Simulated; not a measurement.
CuCl: strain and displacement

```yaml
crystal:
  lattice:
    - [0.00000, 2.71010, 2.71010]
    - [2.71010, 0.00000, 2.71010]
    - [2.71010, 2.71010, 0.00000]
  atoms:
    - { symbol: Cu, position: [0.00000, 0.00000, 0.00000] }
    - { symbol: Cl, position: [0.75000, 0.75000, 0.75000] }
```

Atoms are numbered in the order listed.

The cell comes from COD entry 9013925, which wasn't checked; take it as a given geometry.

The calculation used an electronic-structure code, DFT, LDA, all-electron PAW with datasets made for the crystal, scalar-relativistic.

The runs use a Γ-centred 13×13×13 k mesh, Fermi–Dirac smearing of 0.05 eV, cutoff 300 eV (chosen by the program for this cell), no spin polarisation.

The unchanged cell is at -6.57 GPa.

Semilocal functionals give too small gaps.

x, y and z are the Cartesian axes of the cell as listed; fractional coordinates follow a strain, and an engineering shear is twice the off-diagonal strain component.

Vzz stands for the principal value of largest size of the field-gradient tensor, whatever its axis.

**Question.** One change gave: energy change +2 meV/atom; stress change (xx, yy, zz, yz, xz, xy) 0.10, 0.10, 0.10, 0.68, 0.68, 0.68 GPa, compression positive; change of the force on Cu1 (0.037, 0.037, 0.037) eV/Å; Vzz in 10²¹ V/m²: Cu1 0 → -0.63 (η = 0.00), Cl2 0 → -0.28 (η = 0.00); gap on the k mesh 0.39 → 0.37 eV. Which change was it?
A. equal xy, yz and zx engineering shear strains of +1 %
B. equal xy, yz and zx engineering shear strains of +2 %
C. equal xy, yz and zx engineering shear strains of -1 %
D. equal xy, yz and zx engineering shear strains of -2 %

**Answer.** D. For equal xy, yz and zx engineering shear strains of -1 %: energy change under 1 meV/atom; stress change (xx, yy, zz, yz, xz, xy) 0.02, 0.02, 0.02, 0.33, 0.33, 0.33 GPa, compression positive; change of the force on Cu1 (0.016, 0.016, 0.016) eV/Å; Vzz in 10²¹ V/m²: Cu1 0 → -0.32 (η = 0.00), Cl2 0 → -0.14 (η = 0.00); gap on the k mesh 0.39 → 0.38 eV. For equal xy, yz and zx engineering shear strains of +1 %: energy change under 1 meV/atom; stress change (xx, yy, zz, yz, xz, xy) 0.02, 0.02, 0.02, -0.32, -0.32, -0.32 GPa, compression positive; change of the force on Cu1 (-0.012, -0.012, -0.012) eV/Å; Vzz in 10²¹ V/m²: Cu1 0 → 0.32 (η = 0.00), Cl2 0 → 0.15 (η = 0.00); gap on the k mesh 0.39 → 0.38 eV. For equal xy, yz and zx engineering shear strains of +2 %: energy change +2 meV/atom; stress change (xx, yy, zz, yz, xz, xy) 0.09, 0.09, 0.09, -0.62, -0.62, -0.62 GPa, compression positive; change of the force on Cu1 (-0.021, -0.021, -0.021) eV/Å; Vzz in 10²¹ V/m²: Cu1 0 → 0.63 (η = 0.00), Cl2 0 → 0.31 (η = 0.00); gap on the k mesh 0.39 → 0.38 eV.

Timing: 5 timed runs behind this (inputs of 2 atoms) needed 23 to 51 s of wall time each (median 50 s), on one thread of Arm Neoverse V2. Launch command: `dft run input.yaml --threads 1 --pin off --max-ram 3072MiB --backend cpu --events-out ev --progress --plain --runs-dir out`. The hosts were shared with other jobs. The program was a development build.
